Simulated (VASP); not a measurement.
A run of VASP 6.6.1:

File INCAR:

```
SYSTEM = Fe
PREC     = Accurate       ! precision mode
ENCUT    = 520            ! plane-wave cutoff, eV
EDIFF    = 1E-6           ! SCF threshold, eV
ISMEAR   = 1              ! smearing method
SIGMA    = 0.2            ! smearing width, eV
LREAL    = .FALSE.        ! projectors in reciprocal space
LASPH    = .TRUE.         ! aspherical terms in the spheres
NELM     = 150            ! most SCF steps
ALGO     = Normal         ! electronic algorithm
ISIF     = 2              ! what is computed and relaxed
LWAVE    = .FALSE.        ! write WAVECAR
LCHARG   = .FALSE.        ! write CHGCAR
ISPIN    = 2              ! spin polarisation
MAGMOM   = 3 3            ! initial moments
LORBIT   = 11             ! projections on sites
LMAXMIX  = 4              ! l up to which the mixer works
LDAU     = .TRUE.         ! DFT+U
LDAUTYPE = 2            
LDAUL    = 2              ! shell
LDAUU    = 4              ! U, eV
LDAUJ    = 0            
LDAUPRINT= 1            
GGA      = PE             ! functional
```

KPOINTS

```
Automatic mesh
0
G
  12 12 7
  0 0 0
```

File POSCAR:

```
Fe
1.0
    2.4341575853      0.0000000000      0.0000000000
   -1.2170787927      2.1080423057      0.0000000000
    0.0000000000      0.0000000000      3.8419344700
Fe
2
Cartesian
    1.2713033041      0.5843725156      2.8576846459
    0.0119225038      1.3733221048      0.8665867391
```

Potentials or basis: VASP PAW PBE potentials, release 64 (Fe).

The run is started by

```sh
$ cat potpaw_PBE.64/Fe/POTCAR > POTCAR
$ mpirun -np 1 vasp_std > vasp.out
```

Hardware: 1 thread of Intel(R) Xeon(R) Platinum 8259CL CPU @ 2.50GHz (Skylake/Cascade Lake) (shared host).

Problem. Estimate the wall time of this run.

Solution. It took 15 min on 1 thread of Intel(R) Xeon(R) Platinum 8259CL CPU @ 2.50GHz (Skylake/Cascade Lake), on a shared host, peak memory 0.33 GiB. Counts: scf iterations 45, k points 506.
